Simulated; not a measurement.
Two states of SiNi2O4

```
Ni Si O
1.0
     0.00000    3.99437    3.99437
     3.99437    0.00000    3.99437
     3.99437    3.99437    0.00000
Ni Si O
4 2 8
Direct
  0.62500 0.62500 0.62500
  0.12500 0.62500 0.62500
  0.62500 0.62500 0.12500
  0.62500 0.12500 0.62500
  0.00000 0.00000 0.00000
  0.25000 0.25000 0.25000
  0.36890 0.36890 0.36890
  0.35670 0.88110 0.88110
  0.36890 0.36890 0.89330
  0.88110 0.35670 0.88110
  0.89330 0.36890 0.36890
  0.88110 0.88110 0.88110
  0.36890 0.89330 0.36890
  0.88110 0.88110 0.35670
```

Method: PBE; PAW, plane waves to 420 eV, 5×5×5 Γ-centred mesh, fermi-dirac occupations (width 0.0121 eV), atoms fixed.

State A: Ni1 down, Ni2 down, Ni3 down, Ni4 down (collinear spin). State B: Ni1 down, Ni2 up, Ni3 up, Ni4 up (collinear spin).

Question: Compare the two self-consistent states.

Answer: State A is lower by 3.5 meV an atom at zero smearing.

```
state  free energy (meV/atom)  largest moment in a small sphere (μB)  net moment (μB/cell)  gap on mesh (eV)  pressure (GPa)  largest force (eV/Å)
    A                     0.0                                   1.57                  8.00              1.07            11.8                  0.32
    B                     3.5                                   1.57                  4.00              1.05            11.8                  0.33
```

Origin: a database entry at a rescaled volume. Caveats: an odd or shifted mesh can miss the band edges, so this level's true gap may be smaller; atoms or cell far from equilibrium; gaps of Fe, Co and Ni magnets come out low on these datasets.

Timing: of two timed runs behind this (inputs of 14 atoms), the shorter needed 66 s of wall time and the longer 2.1 min, on 2 threads (processor not recorded). The program was a development build.
